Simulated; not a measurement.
Crystal: YN.

```
Y N
1.0
     0.00000    2.43850    2.43850
     2.43850    0.00000    2.43850
     2.43850    2.43850    0.00000
Y N
1 1
Direct
  0.00000 0.00000 0.00000
  0.50000 0.50000 0.50000
```

- Program: an electronic-structure code
- Task: relaxation of cell and atoms
- Functional: PBE
- Potentials or basis: built-in PAW
- Cutoff: 420 eV (not typed: the program's choice for these potentials)
- k mesh: 9 × 9 × 9
- Occupations: fermi-dirac, width 0.05 eV
- Spin: no spin polarisation

At the start: volume 14.50 Å³/atom.

Task: Where does the relaxation end?

Result: It ends after 6 steps and the volume is 14.76 Å³/atom (+1.8 %); space group Fm-3m (No. 225, to 0.05 Å).

Step by step:
```
step  energy change (eV)  largest force (eV/Å)  volume (Å³)
   1              0.0000                0.0000        29.00
   2             -0.0037                0.0000        29.53
   3             -0.0037                0.0000        29.51
   4             -0.0047                0.0000        29.51
   5             -0.0047                0.0000        29.52
   6             -0.0047                0.0000        29.52
```

Final structure:
```
CELL_PARAMETERS angstrom
0.00000 2.45303 2.45303
2.45303 0.00000 2.45303
2.45303 2.45303 0.00000
ATOMIC_POSITIONS crystal
Y 0.00000 0.00000 0.00000
N 0.50000 0.50000 0.50000
```

Caveat: the plane-wave basis is chosen anew once the cell has moved, so the energies of steps on either side of that aren't comparable.

Time and hardware: the PBE cell relaxation behind this (2 atoms in its input) needed 4.6 s (wall time) on 2 threads of Intel Xeon Platinum 8259CL (Skylake/Cascade Lake), with a peak memory of 0.36 GiB. Launch command: `dft run input.yaml --threads 2 --pin off --max-ram 5632MiB --backend cpu --events-out ev --progress --plain --runs-dir out`. The host was shared with other jobs. The program was a development build.
